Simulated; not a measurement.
Take a crystal in which Hg has been replaced by Zn on all its sites, with the cell rescaled by a rough guess (in some cases also distorted within its space group) and nothing relaxed:

```xyz
2
Lattice="2.9613 0.0000 0.0000 0.0000 2.9613 0.0000 0.0000 0.0000 3.6084" Properties=species:S:1:pos:R:3 pbc="T T T"
Zn    0.0000    0.0000    0.0000
Pd    1.4807    1.4807    1.8042
```

All numbers below come from DFT PBE, scalar-relativistic, plane waves, PAW.

Plane waves to 420 eV, a k mesh through Γ of 14×14×12 on the computed 2-atom cell and Gaussian smearing (0.10 eV); no spin polarisation.

Question: What pressure does the cell carry?

Answer: The pressure is -10.0 GPa (positive in compression), so the cell would contract.

Question: Is it a metal on this mesh?

Answer: Yes, a band crosses the Fermi level.

Question: What is its energy against the elements in their standard states?

Answer: -0.513 eV/atom at this unrelaxed geometry, with the elements in the same functional.

Cost: 3 timed runs behind this took 4.8 to 16 s of wall time each, on one thread (processor not recorded). Among them: PBE single point, 16 s. The program was a development build.
